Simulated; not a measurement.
## Computed properties of SiF4 (I-43m)

All numbers come from an electronic-structure code. No spin polarisation and no zero-point or thermal motion.

Structure: a 5-atom cell of SiF4 started from a crystallographic database, at its r2SCAN+rVV10 minimum. It is cubic, I-43m (No. 217); a = 5.242 Å in the conventional setting, 14.40 Å³ an atom. Si is surrounded by 4 F at 1.56 Å; F is surrounded by 1 Si at 1.56 Å.

```
CELL_PARAMETERS angstrom
-2.62077 2.62077 2.62077
2.62077 -2.62077 2.62077
2.62077 2.62077 -2.62077
ATOMIC_POSITIONS crystal
Si 0.00000 0.00000 0.00000
F 0.34396 0.34396 0.34396
F 0.65604 0.00000 0.00000
F 0.00000 0.00000 0.65604
F 0.00000 0.65604 0.00000
```

Gaps on the r2SCAN+rVV10 cell, each the least over its mesh and the special points:
```tsv
level	k mesh	gap (eV)	kind	edges	least direct gap (eV)
LDA	8×8×8	7.66	indirect	H → Γ	8.48
PBE	8×8×8	7.96	indirect	H → Γ	8.75
r2SCAN	8×8×8	8.89	indirect	H → Γ	9.68
HSE06	4×4×4	10.31	indirect	H → Γ	11.13
DDH-PBE0	4×4×4	15.17	indirect	H → Γ	15.98
PBE0	4×4×4	11.10	indirect	H → Γ	11.92
LC-ωPBE	4×4×4 alone	16.19	indirect	H → Γ	17.05
```
PBE: smearing of 0.02 eV; the others have fixed occupations.
Wave cutoffs: 420 eV, 500 eV (r2SCAN).
A mesh marked alone had no extra points solved.

With HSE06 the valence top lies at H and the conduction bottom at Γ, 10.31 eV higher; the smallest vertical gap, at N–Γ (0.90 of the way from N), is 11.13 eV.

r2SCAN covers 40 % of the step from PBE to HSE06. All these functionals give a gap of the same kind, indirect.

The meshes of the hybrids are coarse, so their gaps aren't converged to the digits shown.

Cost: 10 timed runs behind this (inputs of 5 atoms) took 2.6 to 43 s of wall time each (median 13 s), on 2 threads of AMD EPYC 7R13 (Zen 3), plus one NVIDIA H100 GPU for 4 of the runs. For example: LDA single point, 2.6 s on 2 threads; r2SCAN single point, 5.3 s on 2 threads; LC-wPBE single point, 17 s on one NVIDIA H100 GPU, with 2 threads; r2SCAN+rVV10 relaxation, 43 s on 2 threads. The times give a sense of scale, and aren't a controlled comparison. The hosts were shared with other jobs. The program was a development build.
